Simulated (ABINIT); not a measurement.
# TiAs (P6_3/mmc) in ABINIT: notebook

The runs below take TiAs through single point, band structure, with PBEsol, LDA.

Program: ABINIT 10.8.3 (patched build). These are calculated values, not measurements. Logs are shortened: lines on timing, memory, paths and dates and some standing lists are left out, and cuts for length are marked. The log counts tension as positive stress, the text compression.

**1. Starting point**

It takes space group P6_3/mmc (No. 194, hexagonal). The conventional cell has a = 3.680 Å, b = 3.680 Å, c = 6.024 Å, α = 90.00°, β = 90.00°, γ = 120.00°. As (site symmetry -6m2) has 6 Ti at 2.60 Å as nearest neighbours. Ti (site symmetry -3m) is surrounded by 6 As at 2.60 Å.

The cell is a database's computed one.

**2. Single point, PBEsol, 17.66 Å³/atom (shear strain of 0 %)**

run.abi

```
pp_dirpath "./"
pseudos "As.GGA_PBE-JTH.xml, Ti.GGA_PBE-JTH.xml"

acell 3.6801875022 3.6801875022 6.02366704 Angstrom
rprim
     1.0000000000     0.0000000000     0.0000000000
    -0.5000000000     0.8660254038     0.0000000000
     0.0000000000     0.0000000000     1.0000000000
ntypat 2
znucl 33 22
natom 4
typat 1 1 2 2
xred
     0.3333333333     0.6666666667     0.2500000000
     0.6666666667     0.3333333333     0.7500000000
     0.0000000000     0.0000000000     0.0000000000
     0.0000000000     0.0000000000     0.5000000000

ecut 408.170794 eV
pawecutdg 30.0
pawxcdev 0

kptopt 1
ngkpt 8 8 5
nshiftk 1
shiftk 0.0 0.0 0.0

ixc -116133

nband 33
occopt 3
tsmear 0.05 eV

nstep 100
tolvrs 1.0e-9

iomode 3
prtwf 0
prteig 0
prtebands 0
prtden 1
prtvha 1
prtvclmb 1
prtpot 1
```

Potentials or basis: JTH PAW PBE v2.0.

On the command line:

```console
$ abinit run.abi > log 2>&1
```

run.abo:

```text
.Version 10.8.3 of ABINIT
 Symmetries : space group P6_3/m m c (#194); Bravais hP (primitive hexag.)
================================================================================
 Values of the parameters that define the memory need of the present run
     intxc =       0    ionmov =       0      iscf =      17    lmnmax =      18
     lnmax =       6     mgfft =      40  mpssoang =       3    mqgrid =    3001
     natom =       4  nloc_mem =       2    nspden =       1   nspinor =       1
    nsppol =       1      nsym =      24    n1xccc =       1    ntypat =       2
    occopt =       3   xclevel =       2
       mpw =        1338          nfft =       29160          nkpt =          30
 PAW method is used; the additional fine FFT grid is defined by:
   mgfftf=        60    nfftf =     77760
================================================================================
================================================================================

--------------------------------------------------------------------------------
------------- Echo of variables that govern the present computation ------------
--------------------------------------------------------------------------------
 -outvars: echo values of preprocessed input variables --------
            acell      6.9545464711E+00  6.9545464711E+00  1.1383080979E+01 Bohr
              amu      7.49215900E+01  4.78800000E+01
             ecut      1.50000000E+01 Hartree
              ixc     -116133
         kptrlatt        8    0    0      0    8    0      0    0    5
          kptrlen      5.56363718E+01
            natom           4
            nband          33
            ngfft          27      27      40
          ngfftdg          36      36      60
             nkpt          30
            nstep         100
             nsym          24
           ntypat           2
           occopt           3
        pawecutdg      3.00000000E+01 Hartree
         pawxcdev           0
        prtebands           0
           prteig           0
           prtpot           1
         prtvclmb           1
           prtvha           1
            prtwf           0
            rprim      1.0000000000E+00  0.0000000000E+00  0.0000000000E+00
                      -5.0000000000E-01  8.6602540380E-01  0.0000000000E+00
                       0.0000000000E+00  0.0000000000E+00  1.0000000000E+00
          spgroup         194
           tolvrs      1.00000000E-09
           tsmear      1.83746611E-03 Hartree
            typat      1  1  2  2
           useylm           1
           xangst     -2.8930166781E-16  2.1247572451E+00  1.5059167600E+00
                       1.8400937511E+00  1.0623786226E+00  4.5177502800E+00
                      -1.0214572250E-16 -1.7692158114E-16  0.0000000000E+00
                      -1.0214572250E-16 -1.7692158114E-16  3.0118335200E+00
            xcart     -5.4670091993E-16  4.0152092773E+00  2.8457702448E+00
                       3.4772732356E+00  2.0076046386E+00  8.5373107344E+00
                      -1.9302744045E-16 -3.3433333412E-16  0.0000000000E+00
                      -1.9302744045E-16 -3.3433333412E-16  5.6915404896E+00
             xred      3.3333333333E-01  6.6666666667E-01  2.5000000000E-01
                       6.6666666667E-01  3.3333333333E-01  7.5000000000E-01
                      -5.5511151231E-17 -5.5511151231E-17  0.0000000000E+00
                      -5.5511151231E-17 -5.5511151231E-17  5.0000000000E-01
            znucl       33.00000   22.00000

================================================================================

 chkinp: Checking input parameters for consistency.

================================================================================
== DATASET  1 ==================================================================

--- !DatasetInfo
iteration_state: {dtset: 1, }
dimensions: {natom: 4, nkpt: 30, mband: 33, nsppol: 1, nspinor: 1, nspden: 1, mpw: 1338, }
cutoff_energies: {ecut:  15.0, pawecutdg:  30.0, }
electrons: {nelect:   5.40000000E+01, charge:   0.00000000E+00, occopt:   3.00000000E+00, tsmear:   1.83746611E-03, }
meta: {optdriver: 0, ionmov: 0, optcell: 0, iscf: 17, paral_kgb: 0, }
...

 Real(R)+Recip(G) space primitive vectors, cartesian coordinates (Bohr,Bohr^-1):
 R(1)=  6.9545465  0.0000000  0.0000000  G(1)=  0.1437908  0.0830177  0.0000000
 R(2)= -3.4772732  6.0228139  0.0000000  G(2)=  0.0000000  0.1660353  0.0000000
 R(3)=  0.0000000  0.0000000 11.3830810  G(3)=  0.0000000  0.0000000  0.0878497
 Unit cell volume ucvol=  4.7679104E+02 bohr^3
 Angles (23,13,12)=  9.00000000E+01  9.00000000E+01  1.20000000E+02 degrees

 Coarse grid specifications (used for wave-functions):

 getcut: wavevector=  0.0000  0.0000  0.0000  ngfft=  27  27  40
[... 86 lines left out ...]
force_length_stats: {min:   8.94148569E-29, max:   5.43889341E-28, mean:   2.83117351E-28, }
...

 Integrated electronic density in atomic spheres:
 ------------------------------------------------
 Atom  Sphere_radius  Integrated_density
    1        2.10392         12.76644032
    2        2.10392         12.76644032
    3        2.30803         10.17305133
    4        2.30803         10.17305133

================================================================================

 ----iterations are completed or convergence reached----

 Mean square residual over all n,k,spin=   13.506E-07; max=  75.983E-05
 reduced coordinates (array xred) for    4 atoms
       0.333333333333      0.666666666667      0.250000000000
       0.666666666667      0.333333333333      0.750000000000
      -0.000000000000     -0.000000000000      0.000000000000
      -0.000000000000     -0.000000000000      0.500000000000
 rms dE/dt=  1.6452E-27; max dE/dt=  4.3082E-27; dE/dt below (all hartree)
    1      -0.000000000000      0.000000000000      0.000000000000
    2       0.000000000000     -0.000000000000      0.000000000000
    3       0.000000000000      0.000000000000      0.000000000000
    4       0.000000000000      0.000000000000      0.000000000000

 cartesian coordinates (angstrom) at end:
    1     -0.00000000000000     2.12475724510164     1.50591676000000
    2      1.84009375110000     1.06237862255082     4.51775028000000
    3     -0.00000000000000    -0.00000000000000     0.00000000000000
    4     -0.00000000000000    -0.00000000000000     3.01183352000000

 cartesian forces (hartree/bohr) at end:
    1      0.00000000000000    -0.00000000000000    -0.00000000000000
    2     -0.00000000000000     0.00000000000000    -0.00000000000000
    3      0.00000000000000     0.00000000000000    -0.00000000000000
    4      0.00000000000000     0.00000000000000    -0.00000000000000
 frms,max,avg= 1.9993770E-28 5.4204876E-28   0.000E+00  0.000E+00  0.000E+00 h/b

 cartesian forces (eV/Angstrom) at end:
    1      0.00000000000000    -0.00000000000000    -0.00000000000000
    2     -0.00000000000000     0.00000000000000    -0.00000000000000
    3      0.00000000000000     0.00000000000000    -0.00000000000000
    4      0.00000000000000     0.00000000000000    -0.00000000000000
 frms,max,avg= 1.0281210E-26 2.7873268E-26   0.000E+00  0.000E+00  0.000E+00 e/A
 length scales=  6.954546471147  6.954546471147 11.383080979258 bohr
              =  3.680187502200  3.680187502200  6.023667040000 angstroms
 Fermi (or HOMO) energy (hartree) =   0.28462   Average Vxc (hartree)=  -0.39940
 Eigenvalues (hartree) for nkpt=  30  k points:
 kpt#   1, nband= 33, wtk=  0.00313, kpt=  0.0000  0.0000  0.0000 (reduced coord)
  -1.81371   -1.81266   -1.01267   -1.01267   -1.01238   -1.01238   -1.01205   -1.01205
  -1.01197   -1.01193   -1.01164   -1.01164   -0.94663   -0.94663   -0.94589   -0.94550
  -0.94550   -0.93554   -0.18619   -0.10861    0.06449    0.17896    0.17896    0.23453
   0.27655    0.27655    0.28238    0.28238    0.31359    0.31515    0.31515    0.34019
   0.34019
      occupation numbers for kpt#   1
   2.00000    2.00000    2.00000    2.00000    2.00000    2.00000    2.00000    2.00000
   2.00000    2.00000    2.00000    2.00000    2.00000    2.00000    2.00000    2.00000
   2.00000    2.00000    2.00000    2.00000    2.00000    2.00000    2.00000    2.00000
   1.97559    1.97559    1.54379    1.54379    0.00000    0.00000    0.00000    0.00000
   0.00000
 prteigrs : prtvol=0 or 1, do not print more k-points.

--- !EnergyTerms
iteration_state     : {dtset: 1, }
comment             : Components of total free energy in Hartree
kinetic             :  2.34912610721489E+01
hartree             :  8.54396593758587E+01
xc                  : -1.07691740200483E+01
Ewald energy        : -2.10875060600742E+02
psp_core            :  1.10834711222531E+01
local_psp           : -2.39406066621959E+02
PAW spherical_terms : -3.97717492680124E+00
internal            : -3.45013084599290E+02
'-kT*entropy'       : -1.30101720145199E-03
total_energy        : -3.45014385616491E+02
total_energy_eV     : -9.38831970743017E+03
...

--- !EnergyTermsDC
iteration_state     : {dtset: 1, }
comment             : '"Double-counting" decomposition of free energy'
band_energy         : -3.68052312673281E+01
Ewald energy        : -2.10875060600742E+02
psp_core            :  1.10834711222531E+01
xc_dc               : -8.33562560926535E+01
PAW spherical_terms : -2.50600026532615E+01
internal            : -3.45013079491732E+02
'-kT*entropy'       : -1.30101720145199E-03
total_energy_dc     : -3.45014380508934E+02
total_energy_dc_eV  : -9.38831956844645E+03
...

--- !EnergyTermsWithPAWCore
iteration_state     : {dtset: 1, }
comment             : 'Components of total free energy, including PAW core contributions'
Total energy        : -6.22465935469017E+03
Total energy DC     : -6.22465934958261E+03
Total energy (eV)   : -1.69381609950133E+05
Total energy DC (eV): -1.69381609811149E+05
...

 Cartesian components of stress tensor (hartree/bohr^3)
  sigma(1 1)=  1.31126400E-04  sigma(3 2)=  0.00000000E+00
  sigma(2 2)=  1.31126399E-04  sigma(3 1)=  0.00000000E+00
  sigma(3 3)=  7.11483568E-05  sigma(2 1)=  0.00000000E+00

-Cartesian components of stress tensor (GPa)         [Pressure= -3.2697E+00 GPa]
- sigma(1 1)=  3.85787188E+00  sigma(3 2)=  0.00000000E+00
- sigma(2 2)=  3.85787185E+00  sigma(3 1)=  0.00000000E+00
- sigma(3 3)=  2.09325693E+00  sigma(2 1)=  0.00000000E+00

== END DATASET(S) ==============================================================
================================================================================

 -outvars: echo values of variables after computation  --------
            acell      6.9545464711E+00  6.9545464711E+00  1.1383080979E+01 Bohr
           etotal     -3.4501438051E+02
            fcart      3.8717768791E-28 -1.3412228540E-28 -0.0000000000E+00
                      -5.4204876307E-28  4.4707428467E-29 -0.0000000000E+00
                       7.7435537582E-29  4.4707428467E-29 -0.0000000000E+00
                       7.7435537582E-29  4.4707428467E-29 -0.0000000000E+00
            rprim      1.0000000000E+00  0.0000000000E+00  0.0000000000E+00
                      -5.0000000000E-01  8.6602540380E-01  0.0000000000E+00
                       0.0000000000E+00  0.0000000000E+00  1.0000000000E+00
           strten      1.3112639993E-04  1.3112639909E-04  7.1148356753E-05
                       0.0000000000E+00  0.0000000000E+00  0.0000000000E+00
           xangst     -2.8930166781E-16  2.1247572451E+00  1.5059167600E+00
                       1.8400937511E+00  1.0623786226E+00  4.5177502800E+00
                      -1.0214572250E-16 -1.7692158114E-16  0.0000000000E+00
                      -1.0214572250E-16 -1.7692158114E-16  3.0118335200E+00
             xred      3.3333333333E-01  6.6666666667E-01  2.5000000000E-01
                       6.6666666667E-01  3.3333333333E-01  7.5000000000E-01
                      -5.5511151231E-17 -5.5511151231E-17  0.0000000000E+00
                      -5.5511151231E-17 -5.5511151231E-17  5.0000000000E-01
 Calculation completed.
```

Run time: 44 s. Hardware: 1 thread of Intel Xeon 6975P-C (Granite Rapids), shared host; peak memory 0.15 GiB.

What came out:

```yaml
Free_energy: -9388.3196 eV
Pressure: -3.3 GPa
Band_gap_on_the_k_mesh: none (metal or under the smearing width)
Valence_electrons_inside_the_program's_atomic_spheres: As 12.77; Ti 10.17
```

Caveat: the PAW data sets were made with another functional, which shifts forces and pressure a little.

**3. Single point, PBEsol, 17.66 Å³/atom (shear strain of -2 %)**

run.abi, as its differences from that of step 2:

```diff
@@ -3,6 +3,6 @@
 
-acell 3.6801875022 3.6801875022 6.02366704 Angstrom
+acell 3.680371507 3.712104468 6.02366704 Angstrom
 rprim
-     1.0000000000     0.0000000000     0.0000000000
-    -0.5000000000     0.8660254038     0.0000000000
+     0.9999500037    -0.0099995000     0.0000000000
+    -0.5042867532     0.8635362589     0.0000000000
      0.0000000000     0.0000000000     1.0000000000
@@ -17,2 +17,5 @@
      0.0000000000     0.0000000000     0.5000000000
+chkprim 0
+chksymtnons 0
+tolsym 1.0e-6
```

Potentials or basis: JTH PAW PBE v2.0.

On the command line:

```console
$ abinit run.abi > log 2>&1
```

Wall time 2.2 min (1 thread of Intel Xeon 6975P-C (Granite Rapids), shared host); peak memory 0.22 GiB.

It converged, with:

```yaml
Free_energy: -9388.3135 eV
Pressure: -3.2 GPa
Largest_force: 0.135 eV/Å
Band_gap_on_the_k_mesh: none (metal or under the smearing width)
Valence_electrons_inside_the_program's_atomic_spheres: As 12.77; Ti 10.17
```

Caveat: the PAW data sets were made with another functional, which shifts forces and pressure a little.

(Continued in part 2 of 2.)
